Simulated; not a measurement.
# CdAg: further runs on the relaxed cell

The task here is to estimate one member of a computed series from the others.

Computed with an electronic-structure code (DFT PBEsol, scalar-relativistic, plane waves, PAW, unless a step's input says otherwise).

1 further run of the same task is left out (set aside as unsound or not needed).

## The system as given

It takes space group Pm-3m (No. 221, cubic). Conventional cell: a = 3.310 Å, b = 3.310 Å, c = 3.310 Å, α = 90.00°, β = 90.00°, γ = 90.00°. Cd (site symmetry m-3m) has 8 Ag at 2.87 Å in its first shell of neighbours. Ag (site symmetry m-3m) is surrounded by 8 Cd at 2.87 Å.

As a file:

```
CELL_PARAMETERS angstrom
3.30974 0.00000 0.00000
0.00000 3.30974 0.00000
0.00000 0.00000 3.30974
ATOMIC_POSITIONS crystal
Cd 0.50000 0.50000 0.50000
Ag 0.00000 0.00000 0.00000
```

This cell was relaxed beforehand with the same method: volume 18.13 Å³/atom, gap on the mesh none (metal).

Set-up of the first run:

input.yaml

```yaml
crystal:
  lattice:
    - [3.309743048, 0.0, 0.0]
    - [0.0, 3.309743048, 0.0]
    - [0.0, 0.0, 3.309743048]
  atoms:
    - { symbol: Cd, position: [0.5, 0.5, 0.5] }
    - { symbol: Ag, position: [0.0, 0.0, 0.0] }
basis:
  ecutwfc: 420
kpoints:
  mp_grid: { grid: [12, 12, 12] }
  band_path:
    path:
      - [[0.0, 0.0, 0.0], [0.0, 0.5, 0.0], [0.5, 0.5, 0.0], [0.0, 0.0, 0.0], [0.5, 0.5, 0.5], [0.0, 0.5, 0.0]]
      - [[0.5, 0.5, 0.5], [0.5, 0.5, 0.0]]
    npoints: 14
hamiltonian:
  xc: pbesol
scf:
  occupations: { method: gaussian, width: 0.1 }
  n_extra_bands: 6
output:
  forces: true
  stress: true
  eigenvalues: true
  populations: true
  dos: { projected: true, de: 0.02, nscf_kmesh: { grid: [18, 18, 18] } }
  bader: true
```

On the command line:

```console
$ dft run input.yaml --threads 1 --pin off --max-ram 2560MiB --backend cpu --events-out ev --progress --plain --runs-dir out
```

Among the steps run: Electronic structure at the relaxed geometry; Volume × 0.97; Volume × 1.03; The cell scaled to 0.94 of its volume; Point at V/V0 = 1.06.

One of the session's tables, all rows but one given; the rest of the session is left out.

It belongs to the step «Equation of state». 

| volume (Å³/atom) | energy above the lowest point (meV/atom) | pressure (GPa) |
| --- | --- | --- |
| 17.040 | 22.6 | 7.10 |
| 17.584 | ? | ? |
| 18.128 | 0.0 | 0.01 |
| 18.672 | 4.6 | -2.61 |
| 19.216 | 17.2 | -4.76 |

Q: Estimate the row for volume (Å³/atom) = 17.584 from the others.

Worked estimate for «energy above the lowest point (meV/atom)». A straight line through the neighbours (17.040, 22.6) and (18.128, 0.0) gives 22.6 + (0.0 − 22.6) × (17.584 − 17.040) / (18.128 − 17.040) = 11.3; a parabola fitted to 3 rows on both sides gives 6.0.

The run gave: energy above the lowest point (meV/atom): 5.3; pressure (GPa): 3.21. In «energy above the lowest point (meV/atom)» the line misses by +6.0 and the parabola by +0.7.

Wall-clock times with 2 atoms in the input, where recorded: PBEsol single point (5 runs), 3.3 to 18 s each on one thread of Arm Neoverse V1; PBEsol cell relaxation, 16 s on one thread of Arm Neoverse V2. This isn't a like-for-like benchmark. The hosts were shared, and the program was a development build.
